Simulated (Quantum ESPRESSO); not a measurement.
The system is TiW.

```
W Ti
1.0
     1.59373   -2.25463    0.00000
     1.59373    2.25463    0.00000
     0.00000    0.00000    4.46812
W Ti
1 1
Cartesian
  1.5937 0.0000 2.2341
  0.0000 0.0000 0.0000
```

The cell comes from a database or a generator and needn't be the stable form of this composition.

* Program: Quantum ESPRESSO 7.5
* Task: phonons
* Functional: PBEsol
* Potentials or basis: GBRV 1.5 PBEsol
* Cutoff: 762 eV
* Density cutoff: 6095 eV
* k mesh: 7 × 7 × 4
* Occupations: cold, width 0.2 eV
* Spin: no spin polarisation
* Target pressure: 10 GPa
* Mixing beta: 0.5
* Most SCF iterations: 120
* SCF threshold: 4e-10 Ry

The cell and the atoms were relaxed first at 10 GPa, to 14.93 Å³/atom (a = 2.717 Å, b = 2.717 Å, c = 4.339 Å, α = 90.00°, β = 90.00°, γ = 111.19°), and the response was taken there.

```
CELL_PARAMETERS angstrom
1.53505 -2.24125 0.00000
1.53505 2.24125 0.00000
0.00000 0.00000 4.33874
ATOMIC_POSITIONS crystal
W 0.50000 0.50000 0.50000
Ti 0.00000 0.00000 0.00000
```

Problem. Where do the zone-centre optical modes lie?

Solution. B3u at 157 cm⁻¹ (IR); B2u at 231 cm⁻¹ (IR); B1u at 284 cm⁻¹ (IR).

Optical modes at Γ, degenerate ones joined:
```csv
cm⁻¹,components,symmetry,active in
157,1,B3u,IR
231,1,B2u,IR
284,1,B1u,IR
```

Caveat: the k mesh is coarse; the mesh is thin for the phonons of a metal; the cell is more than 3 GPa from zero pressure, which shifts response properties.

Run time: the PBEsol phonon run behind this took 12 min (wall time) on one thread of Arm Neoverse V1. The host was shared with other jobs, which can slow a run.
